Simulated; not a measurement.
## Ge2Mo: competing structures

All numbers below come from an electronic-structure code, DFT PBE, scalar-relativistic, plane waves, PAW. Settings: cutoff 420 eV, Γ-centred meshes no coarser than 0.19 Å⁻¹ for metals and 0.3 Å⁻¹ for insulators (2π included), Gaussian smearing.

Temperature and zero-point effects are left out. Only the structures computed here compete, so a lower one can exist. For metals, differences of a few meV/atom aren't resolved. No run is spin-polarised.

| # | started from | space group | atoms | V (Å³/atom) | ΔE (meV/atom) | gap on mesh (eV) |
| --- | --- | --- | --- | --- | --- | --- |
| 1 | database cell | Pnma (No. 62) | 12 | 16.0 | 0 | 0.00 |
| 2 | database cell | I4/mmm (No. 139) | 3 | 15.4 | 21 | 0.00 |
| 3 | anatase type, changed | I4_1/amd (No. 141) | 6 | 18.9 | 483 | 0.00 |
| 4 | fluorite type | Fm-3m (No. 225) | 3 | 18.9 | 634 | 0.00 |
| 5 | cubic Laves (C15) type | Fd-3m (No. 227) | 6 | 16.8 | 1036 | 0.00 |

The lowest structure: Space group Pnma (No. 62), orthorhombic, a = 6.401 Å, b = 3.477 Å, c = 8.638 Å. Ge on Wyckoff site c (4 atoms of the primitive cell) is coordinated by 2 Ge at 2.56 Å, 4 Mo at 2.59–2.71 Å and 2 Ge at 2.72 Å; Ge on Wyckoff site c (4 atoms of the primitive cell) is coordinated by 4 Mo at 2.67–2.71 Å, 2 Ge at 2.72 Å, 1 Mo at 2.89 Å and 3 Ge at 2.98–3.11 Å (next Ge at 3.48 Å); around Mo lie 8 Ge at 2.59–2.71 Å and 1 Ge at 2.89 Å. Its energy against the elements is -0.16 eV/atom. Energies over the elements count from the lowest elemental structures computed at the same level, with no empirical corrections.

```
Ge Mo
1.0
     6.40106    0.00000    0.00000
     0.00000    3.47740    0.00000
     0.00000    0.00000    8.63812
Ge Mo
8 4
Direct
  0.86401 0.25000 0.04092
  0.63599 0.75000 0.54092
  0.36401 0.25000 0.45908
  0.13599 0.75000 0.95908
  0.93876 0.25000 0.63275
  0.56124 0.75000 0.13275
  0.43876 0.25000 0.86725
  0.06124 0.75000 0.36725
  0.24943 0.25000 0.17109
  0.25057 0.75000 0.67109
  0.74943 0.25000 0.32891
  0.75057 0.75000 0.82891
```

The second: Space group I4/mmm (No. 139), tetragonal, a = 3.337 Å, c = 8.287 Å. Ge has 5 Ge at 2.68–2.78 Å, 5 Mo at 2.71–2.80 Å and 4 Ge at 3.34 Å; Mo is coordinated by 10 Ge at 2.71–2.80 Å and 4 Mo at 3.34 Å.

(1) At what pressure would number 2, the only denser structure, take over if both were incompressible?

Results:

(1) ΔE/ΔV is 21 meV/atom over 16.02 − 15.38 Å³/atom, about 5.2 GPa. This crude estimate ignores compression.

Cost: 10 of the runs behind this took 1.4 s to 7.1 min of wall time each (median 37 s), on 1 to 4 threads of various Arm Neoverse and Intel Xeon processors (where recorded). Launch command of the longest: `dft run input.yaml --threads 1 --pin off --max-ram 2560MiB --backend cpu --events-out ev --progress --plain --runs-dir out`. Some hosts were shared, so the times are rough. The program was a development build.
